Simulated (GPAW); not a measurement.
The system is MnNi3.

```
CELL_PARAMETERS angstrom
3.59300 0.00000 0.00000
0.00000 3.59300 0.00000
0.00000 0.00000 3.59300
ATOMIC_POSITIONS crystal
Ni 0.50000 0.50000 0.00000
Ni 0.50000 0.00000 0.50000
Ni 0.00000 0.50000 0.50000
Mn 0.00000 0.00000 0.00000
```

Base run:

| Property | Result |
| --- | --- |
| Program | GPAW 26.7.0 |
| Functional | PBEsol |
| Potentials or basis | PAW data sets generated in the run's folder for this functional |
| Cutoff | 600 eV |
| Basis | pw |
| k mesh | 6 × 6 × 6 |
| Occupations | fermi-dirac, width 0.05 eV |
| Spin | collinear spin, ferromagnetic start |
| Starting moments | [1.0, 1.0, 1.0, 4.0] μB |
| Hubbard terms | Mn d U = 3 eV |

Its results: pressure -3.2 GPa; net moment 5.44 μB per cell; site moments Ni +0.52; Mn +3.88 μB.

Problem. After a change of settings the same cell gave: pressure -5.9 GPa; net moment 5.20 μB per cell; site moments Ni +0.51; Mn +3.70 μB. Which change was it?
A. hubbard terms from Mn d U = 3 eV to Mn d U = 4 eV
B. hubbard terms from Mn d U = 3 eV to none
C. hubbard terms from Mn d U = 3 eV to Mn d U = 2 eV

Solution. C.

Caveats: the stock nickel data set gives pressures a few GPa off other programs; the U is typed as a test and isn't derived for this compound.

Wall time of the runs with 4 atoms in the input: PBEsol+U band structure (6 runs), 2 to 2.2 min each; PBEsol band structure, 2.3 min. They ran on one thread of Intel Xeon 6975P-C (Granite Rapids). This isn't a like-for-like benchmark. The hosts were shared with other jobs.
